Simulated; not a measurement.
**Field gradients at the nuclei in Al₂O₃**

The cell is a Materials Project structure (computed, not necessarily an observed phase).

Space group P2_1/m (No. 11); a = 7.1144, b = 2.9137, c = 13.8423 Å, β = 102.88°.

| site | Wyckoff | site symmetry | x | y | z |
| --- | --- | --- | --- | --- | --- |
| Al1 | 2e | m | 0.1739 | 0.7500 | 0.0278 |
| Al2 | 2e | m | 0.5617 | 0.7500 | 0.1127 |
| Al3 | 2e | m | 0.1976 | 0.2500 | 0.2127 |
| Al4 | 2e | m | 0.8132 | 0.2500 | 0.2976 |
| Al5 | 2e | m | 0.5333 | 0.7500 | 0.4123 |
| Al6 | 2e | m | 0.1513 | 0.7500 | 0.3976 |
| O13 | 2e | m | 0.3421 | 0.2500 | 0.0021 |
| O14 | 2e | m | 0.6853 | 0.2500 | 0.1678 |
| O15 | 2e | m | 0.0410 | 0.2500 | 0.0777 |
| O16 | 2e | m | 0.3330 | 0.7500 | 0.1603 |
| O17 | 2e | m | 0.6949 | 0.7500 | 0.3298 |
| O18 | 2e | m | 0.0546 | 0.7500 | 0.2568 |
| O19 | 2e | m | 0.3578 | 0.2500 | 0.3450 |
| O20 | 2e | m | 0.0133 | 0.2500 | 0.4068 |
| O21 | 2e | m | 0.6461 | 0.2500 | 0.4956 |

One atom of each set is listed.

Computed with an electronic-structure code: DFT, PBE, plane waves and PAW, scalar-relativistic, 420 eV cutoff, Γ-centred 4×8×2 k-points, Fermi–Dirac smearing 0.02 eV.

V_zz is the principal component of the electric field gradient with the largest magnitude, η = (V_xx − V_yy)/V_zz and C_Q = eQV_zz/h.

²⁷Al: I = 5/2, Q = 146.6 mb; O-17: I = 5/2, Q = -25.58 mb. Q values from Pyykkö, Mol. Phys. 116, 1328 (2018).

(1) Which values are expected at the nuclei?

Answers

(1) 

| site | atoms | first shell | V_xx, V_yy, V_zz (10²¹ V/m²) | η | C_Q (MHz) |
| --- | --- | --- | --- | --- | --- |
| Al1 | 2 | 6 O at 1.86–1.97 Å | -0.028, -1.26, 1.28 | 0.96 | 4.55 |
| Al2 | 2 | 4 O at 1.78–1.89 Å; also 3 O at 2.42–2.94 Å | -1.25, -1.28, 2.53 | 0.01 | 8.96 |
| Al3 | 2 | 6 O at 1.93–1.97 Å | -0.15, -0.52, 0.68 | 0.55 | 2.40 |
| Al4 | 2 | 4 O at 1.79–1.83 Å; also 2 O at 2.41 Å | -0.48, -2.90, 3.37 | 0.72 | 12.0 |
| Al5 | 2 | 6 O at 1.79–2.01 Å | 0.57, 1.19, -1.76 | 0.35 | -6.23 |
| Al6 | 2 | 6 O at 1.78–2.30 Å | -1.28, -1.78, 3.06 | 0.17 | 10.9 |
| O13 | 2 | 5 Al at 1.87–2.42 Å | 0.43, 1.80, -2.22 | 0.62 | 1.38 |
| O14 | 2 | 3 Al at 1.78–1.82 Å | 1.87, 4.36, -6.23 | 0.40 | 3.86 |
| O15 | 2 | 4 Al at 1.86–1.95 Å | -0.66, -2.08, 2.75 | 0.52 | -1.70 |
| O16 | 2 | 4 Al at 1.89–1.97 Å | -0.97, -2.61, 3.58 | 0.46 | -2.21 |
| O17 | 2 | 3 Al at 1.79 Å; also 1 Al at 2.94 Å | 1.88, 4.80, -6.68 | 0.44 | 4.13 |
| O18 | 2 | 5 Al at 1.92–2.41 Å | 1.48, 1.57, -3.05 | 0.03 | 1.89 |
| O19 | 2 | 5 Al at 1.93–2.30 Å | 1.12, 2.38, -3.50 | 0.36 | 2.17 |
| O20 | 2 | 3 Al at 1.78–1.83 Å | 1.73, 2.49, -4.22 | 0.18 | 2.61 |
| O21 | 2 | 4 Al at 1.82–2.00 Å; also 1 Al at 3.22 Å | -0.45, -2.47, 2.92 | 0.69 | -1.81 |

At O14, O17 and O20 V_zz stands upright on the plane through its three neighbours (within 11°) in each case. At Al5 V_zz points along its shortest bond, to O (within 2°). At O15 V_zz points along its shortest bond, to Al (within 5°).

Where η is near 1 the sign of V_zz means little.

Timing: a run of the calculation behind this (30 atoms in its input) took 38 s on one thread of AMD EPYC 9R45 (Zen 5). Command: `dft run input.yaml --threads 1 --pin off --max-ram 2560MiB --backend cpu --events-out ev --progress --plain --runs-dir out`. The host was shared, so the time is rough. The program was a development build.
